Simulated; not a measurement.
# What a change of settings does to a run on Li₃Pb

The cell is COD entry 1523128, as deposited and not checked against the literature; nothing was relaxed.

First run: DFT, PBE, PAW with the program's default frozen-core files, scalar-relativistic.

Command: `dft run input.yaml --threads 1 --pin off --max-ram 4096MiB --backend cpu --events-out ev --progress --plain --runs-dir out` The run took 27 s on 1 thread of Arm Neoverse V2 (shared host), peak memory 0.42 GiB.

```yaml
crystal:
  lattice:
    - [0.0, 3.3435, 3.3435]
    - [3.3435, 0.0, 3.3435]
    - [3.3435, 3.3435, 0.0]
  atoms:
    - { symbol: Li, position: [0.5, 0.5, 0.5] }
    - { symbol: Li, position: [0.25, 0.25, 0.25] }
    - { symbol: Li, position: [0.75, 0.75, 0.75] }
    - { symbol: Pb, position: [0.0, 0.0, 0.0] }
kpoints:
  mp_grid: { grid: [11, 11, 11] }
  band_path:
    path:
      - [0.0, 0.0, 0.0]
      - [0.5, 0.0, 0.5]
      - [0.625, 0.25, 0.625]
      - [0.375, 0.375, 0.75]
      - [0.0, 0.0, 0.0]
      - [0.5, 0.5, 0.5]
      - [0.5, 0.25, 0.75]
      - [0.5, 0.0, 0.5]
    npoints: 14
scf:
  occupations: { method: fermi_dirac, width: 0.05 }
hamiltonian:
  xc: pbe
  pseudopotentials: { kind: paw }
output:
  forces: true
  stress: true
  eigenvalues: true
  efg: { contact_densities: true }
  populations: true
  bader: true
  dos: { projected: true, de: 0.2, e_range: [-14, 8] }
  write_density: true
  write_potential: true
  elf: true
  volumetric_format: npy
```

Result: converged; pressure 0.15 GPa; 6 SCF iterations.

Spin–orbit coupling is left out, though it moves levels of the heavy atoms by tenths of an eV or more.

The input is then changed:

```diff
@@ -10,5 +10,5 @@
     - { symbol: Pb, position: [0.0, 0.0, 0.0] }
 kpoints:
-  mp_grid: { grid: [11, 11, 11] }
+  mp_grid: { grid: [14, 14, 14] }
   band_path:
     path:
@@ -33,6 +33,4 @@
   efg: { contact_densities: true }
   populations: true
-  bader: true
-  dos: { projected: true, de: 0.2, e_range: [-14, 8] }
   write_density: true
   write_potential: true
```

Question: What does the second run give?

Answer: It converged; energy at zero smearing 0.0 meV/atom from the first run; pressure 0.12 GPa; 6 SCF iterations.

The results part of its log:

```
SCF 1 converged in 6 iterations: F = -12521.793065 eV  dr2 = 7.31e-8
  greatest PAW one-centre occupation: 1.000 electrons in one spin orbital (limit 2), on the Li atom at site 2 (counted from 0), in its partial waves of l = 0
NSCF: frozen V_eff on 99 k-points
SCF converged after 6 iterations
Free energy (F): -12521.793065 eV
Harris-Foulkes:  -12521.793065 eV  (|F-HF|=4.47e-8)
Internal energy: -12521.782708 eV  (E = F + TS)
E sigma→0 (E₀):  -12521.787886 eV
Entropy (-TS):   -0.010357 eV (-2.589 meV/atom)
Fermi energy:    5.409053 eV
--- Per-component energies (eV) ---
  E_band       = -339.066665
  E_kinetic    = 357.148451
  E_local      = -1621.740431  (includes V_loc(G=0)·N_el)
  E_nonlocal   = 249.719172
  E_hartree    = 614.076975
  E_xc         = -251.991199
  E_vxc        = -173.101416  (∫ρ·V_xc dr)
  E_paw        = -10472.344353  (= ΣΔE_a)
  E_vpaw       = -379.240033  (= ΣTr[D̂ρ^β])
  E_aug_tail   = 0.000090  (compensation charges beyond the density's cutoff)
  E_ewald      = -1396.651412
  E_smearing   = -0.010357  (= −TS)
  E_closure    = -0.000000  (closes the sum)
  Σ components = -12521.793065   (vs F -12521.793065, Δ=0.00e0)
--- Forces (eV/Å), atoms counted from 1 ---
  atom   1  Li     0.00000000    -0.00000000    -0.00000000
  atom   2  Li    -0.00000000     0.00000000    -0.00000000
  atom   3  Li    -0.00000000    -0.00000000    -0.00000000
  atom   4  Pb    -0.00000000     0.00000000    -0.00000000
  max |Σ_I F_I| component: 3.70e-17 eV/Å
--- Stress (GPa, compression-positive) ---
        0.124775       0.000000       0.000000
        0.000000       0.124775      -0.000000
        0.000000      -0.000000       0.124775
  P = ⅓ Tr σ = 0.1248 GPa (1.248 kbar)
--- PAW observables at the nuclei: V_zz in 10²¹ V/m², potentials from the cell's mean, atoms counted from 1 ---
  atom   1  Li V_zz =    -0.000000   η = 0.0000   by run symmetry: forbidden
            electrostatic potential = -167.565005 V   contact ρ = 94.487132 e/Å³
  atom   2  Li V_zz =    +0.000000   η = 0.0000   by run symmetry: forbidden
            electrostatic potential = -168.148358 V   contact ρ = 94.599826 e/Å³
  atom   3  Li V_zz =    +0.000000   η = 0.0000   by run symmetry: forbidden
            electrostatic potential = -168.148358 V   contact ρ = 94.599826 e/Å³
  atom   4  Pb V_zz =    +0.000000   η = 0.0000   by run symmetry: forbidden
            electrostatic potential = -17474.272789 V   contact ρ = 16532092.334601 e/Å³
--- Band table (eV; the first three rows and the last of 104) ---
  k-point 0: bands = ["-41.0918", "-40.6152", "-40.6086", "-10.8666", "-10.8666", "-10.8666", "-10.8280", "-10.8280", "-3.4257", "6.6871", "6.6871", "6.6871", "7.7177", "8.8863", "8.8863", "8.8863"]
  k-point 1: bands = ["-41.0917", "-40.6151", "-40.6087", "-10.8661", "-10.8660", "-10.8660", "-10.8281", "-10.8281", "-3.3983", "6.0461", "6.6117", "6.6117", "7.9985", "9.0211", "9.0211", "9.3036"]
  k-point 2: bands = ["-41.0917", "-40.6149", "-40.6090", "-10.8647", "-10.8643", "-10.8643", "-10.8281", "-10.8281", "-3.3189", "5.0803", "6.4388", "6.4388", "8.0969", "9.2424", "9.2424", "9.9918"]
  k-point 103: bands = ["-41.0912", "-40.6123", "-40.6118", "-10.8575", "-10.8520", "-10.8422", "-10.8342", "-10.8236", "-2.4550", "3.1826", "3.4608", "3.6780", "8.2413", "9.9393", "10.3533", "11.3097"]
--- Löwdin populations: 4 sites ---
  site symbol       q [e]
     0     Li      2.4433
     1     Li      2.4243
     2     Li      2.4243
     3     Pb     15.4402
  spilling = 0.011650 (of n_electrons = 23.000000)
```
